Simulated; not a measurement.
# VH2: further runs on the relaxed cell

An exercise on one series of results from a longer session: the logs are not shown, and one member is left open.

Computed with an electronic-structure code (DFT PBE, scalar-relativistic, plane waves, PAW, unless a step's input says otherwise).

1 further run of the same task is left out (set aside as unsound or not needed).

## Starting point

It takes space group Fm-3m (No. 225, cubic). Conventional cell: a = 4.210 Å, b = 4.210 Å, c = 4.210 Å, α = 90.00°, β = 90.00°, γ = 90.00°. Around V (site symmetry m-3m) lie 8 H at 1.82 Å. H (site symmetry -43m) has 4 V at 1.82 Å as nearest neighbours.

Coordinates:

```
V H
1.0
     0.00000    2.10506    2.10506
     2.10506    0.00000    2.10506
     2.10506    2.10506    0.00000
V H
1 2
Direct
  0.00000 0.00000 0.00000
  0.25000 0.25000 0.25000
  0.75000 0.75000 0.75000
```

This cell was relaxed beforehand with the same method: volume 6.22 Å³/atom, gap on the mesh none (metal).

Set-up of the first run:

Contents of input.yaml:

```yaml
crystal:
  lattice:
    - [0.0, 2.10505764, 2.10505764]
    - [2.10505764, 0.0, 2.10505764]
    - [2.10505764, 2.10505764, 0.0]
  atoms:
    - { symbol: V, position: [0.0, 0.0, 0.0] }
    - { symbol: H, position: [0.25, 0.25, 0.25] }
    - { symbol: H, position: [0.75, 0.75, 0.75] }
basis:
  ecutwfc: 420
kpoints:
  mp_grid: { grid: [16, 16, 16] }
  band_path:
    path:
      - [[0.0, 0.0, 0.0], [0.5, 0.0, 0.5], [0.625, 0.25, 0.625]]
      - [[0.375, 0.375, 0.75], [0.0, 0.0, 0.0], [0.5, 0.5, 0.5], [0.5, 0.25, 0.75], [0.5, 0.0, 0.5]]
    npoints: 14
hamiltonian:
  xc: pbe
scf:
  occupations: { method: gaussian, width: 0.1 }
output:
  forces: true
  stress: true
  eigenvalues: true
  populations: true
  dos: { projected: true, de: 0.02, nscf_kmesh: { grid: [24, 24, 24] } }
  bader: true
```

Steps of the session up to this table: Bands, states and charges; Back to the database's cell; The cell scaled to 0.97 of its volume; Volume × 1.03; The cell scaled to 0.94 of its volume; Volume × 1.06; Volume × 0.91; The cell scaled to 1.10 of its volume; Volume × 0.88.

One table of the session follows, with a row left open; its other results are not shown here.

It belongs to the step «Equation of state». 

```
volume (Å³/atom)  energy above the lowest point (meV/atom)  pressure (GPa)
           5.472                                      60.0           28.80
           5.659                                      31.8           19.86
           5.846                                      13.3           12.20
           6.032                                       3.1            5.62
           6.219                                       0.0           -0.03
           6.405                                         ?               ?
           6.592                                      11.2           -9.08
           6.841                                      29.2          -13.78
```

Estimate the missing values for volume (Å³/atom) = 6.405.

Worked estimate for «energy above the lowest point (meV/atom)». A straight line through the neighbours (6.219, 0.0) and (6.592, 11.2) gives 0.0 + (11.2 − 0.0) × (6.405 − 6.219) / (6.592 − 6.219) = 5.6; a parabola fitted to 4 rows on both sides gives 3.0.

The run gave: energy above the lowest point (meV/atom): 3.0; pressure (GPa): -4.90. In «energy above the lowest point (meV/atom)» the line misses by +2.6 and the parabola by 0.0.

Wall time of the runs with 3 atoms in the input, where recorded: PBE single point (9 runs), 1.2 to 16 s each on one thread (processor not recorded); PBE cell relaxation, 1.7 s on 4 threads of AMD EPYC 9R45 (Zen 5). The times give a sense of scale, and aren't a controlled comparison. Some hosts were shared, so the times are rough. The program was a development build.
